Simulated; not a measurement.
The system is CuO (Tenorite).

```
CELL_PARAMETERS angstrom
2.34185 -1.71130 0.00000
2.34185 1.71130 0.00000
-0.85003 0.00000 5.05787
ATOMIC_POSITIONS crystal
Cu 0.50000 0.00000 0.50000
Cu 0.00000 0.50000 0.00000
O 0.41840 0.58160 0.75000
O 0.58160 0.41840 0.25000
```

| Quantity | Value |
| --- | --- |
| Program | unnamed code |
| Task | relaxation of cell and atoms |
| Functional | revPBE |
| Potentials or basis | built-in PAW |
| Cutoff | 420 eV (not typed: the program's choice for these potentials) |
| k mesh | 10 × 10 × 5 |
| Occupations | fermi-dirac, width 0.05 eV |
| Spin | no spin polarisation |

At the start: volume 10.13 Å³/atom.

Where does the relaxation end?

It ends after 23 steps and the volume is 11.50 Å³/atom (+13.4 %); space group P4_2/mmc (No. 131, to 0.05 Å).

The path:
| step | energy change (eV) | largest force (eV/Å) | volume (Å³) |
| --- | --- | --- | --- |
| 1 | 0.0000 | 0.2106 | 40.54 |
| 2 | -0.0960 | 0.2235 | 42.47 |
| 3 | -0.1470 | 0.1098 | 44.49 |
| 4 | -0.1587 | 0.0122 | 44.40 |
| 5 | -0.1651 | 0.0199 | 44.75 |
| 6 | -0.1667 | 0.0032 | 44.59 |
| 7 | -0.1667 | 0.0002 | 44.61 |
| 8 | -0.2228 | 0.0018 | 44.61 |
| 9 | -0.2471 | 0.0060 | 45.33 |
| 10 | -0.2536 | 0.0251 | 45.80 |
| 11 | -0.2546 | 0.0004 | 45.72 |
| 12 | -0.2545 | 0.0001 | 45.75 |
| 13 | -0.2545 | 0.0002 | 45.74 |
| 14 | -0.2690 | 0.0020 | 45.74 |
| 15 | -0.2728 | 0.0007 | 45.89 |
| 16 | -0.2733 | 0.0002 | 45.96 |
| 17 | -0.2733 | 0.0001 | 45.95 |
| 18 | -0.2753 | 0.0003 | 45.95 |
| 19 | -0.2756 | 0.0001 | 45.98 |
| 20 | -0.2756 | 0.0000 | 45.98 |
| 21 | -0.2758 | 0.0000 | 45.98 |
| 22 | -0.2759 | 0.0000 | 45.98 |
| 23 | -0.2759 | 0.0001 | 45.98 |

Final structure:
```yaml
crystal:
  lattice:
    - [2.10222, -2.10506, 0.16508]
    - [2.10222, 2.10506, 0.16508]
    - [-0.40650, 0.00000, 5.16352]
  atoms:
    - { symbol: Cu, position: [0.50000, 0.00000, 0.50000] }
    - { symbol: Cu, position: [0.00000, 0.50000, 0.00000] }
    - { symbol: O, position: [0.49996, 0.50004, 0.75000] }
    - { symbol: O, position: [0.50004, 0.49996, 0.25000] }
```

Caveat: the plane-wave basis is chosen anew once the cell has moved, so the energies of steps on either side of that aren't comparable; the pressure holds a Pulay correction of +0.6 GPa for the finite cutoff; the run has no spin polarisation; the PAW data sets come from PBE, with cores solved anew for the run's functional, which leaves a small shift of forces and pressure.

Timing: the revPBE cell relaxation behind this (4 atoms in its input) took 1.8 min of wall time on 2 threads of Arm Neoverse V2, with a peak memory of 0.44 GiB. Launch command: `dft run input.yaml --threads 2 --pin off --max-ram 5632MiB --backend cpu --events-out ev --progress --plain --runs-dir out`. The host was shared with other jobs. The program was a development build.
